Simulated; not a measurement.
Crystal: BP.

```xyz
4
Lattice="3.1883 0.0000 0.0000 -1.5942 2.7612 0.0000 0.0000 0.0000 5.2901" Properties=species:S:1:pos:R:3 pbc="T T T"
P     0.0000    1.8408    1.9816
P     1.5942    0.9204    4.6267
B     0.0000    1.8408    0.0022
B     1.5942    0.9204    2.6472
```

Measurements of this composition are mostly on another form, of space group No. 216.

```yaml
Program: an electronic-structure code
Task: relaxation of cell and atoms
Functional: revPBE
Dispersion: D3(BJ)
Potentials_or_basis: built-in PAW
Cutoff: "420 eV (not typed: the program's choice for these potentials)"
k_mesh: 7 × 7 × 4
Occupations: fermi-dirac, width 0.05 eV
Spin: no spin polarisation
```

At the start: volume 11.64 Å³/atom.

Task: Where does the relaxation end?

Result: It ends after 6 steps and the volume is 11.28 Å³/atom (-3.1 %); space group P6_3mc (No. 186, to 0.05 Å).

The path:
```
step  energy change (eV)  largest force (eV/Å)  volume (Å³)
   1              0.0000                0.0098        46.57
   2             -0.0203                0.0066        45.75
   3             -0.0256                0.0071        45.09
   4             -0.0256                0.0040        45.11
   5             -0.0256                0.0001        45.12
   6             -0.0246                0.0001        45.12
```

Final structure:
```xyz
4
Lattice="3.1551 0.0000 0.0000 -1.5775 2.7324 0.0000 0.0000 0.0000 5.2335" Properties=species:S:1:pos:R:3 pbc="T T T"
P     0.0000    1.8216    1.9598
P     1.5775    0.9108    4.5765
B     0.0000    1.8216    0.0028
B     1.5775    0.9108    2.6195
```

Caveat: the plane-wave basis is chosen anew once the cell has moved, so the energies of steps on either side of that aren't comparable; the PAW data sets come from PBE, with cores solved anew for the run's functional, which leaves a small shift of forces and pressure.

The revPBE+D3(BJ) cell relaxation behind this (4 atoms in its input) took 6.3 s of wall time on 2 threads of Arm Neoverse V1, with a peak memory of 0.31 GiB. The command was `dft run input.yaml --threads 2 --pin off --max-ram 5632MiB --backend cpu --events-out ev --progress --plain --runs-dir out`. The host was shared with other jobs. The program was a development build.
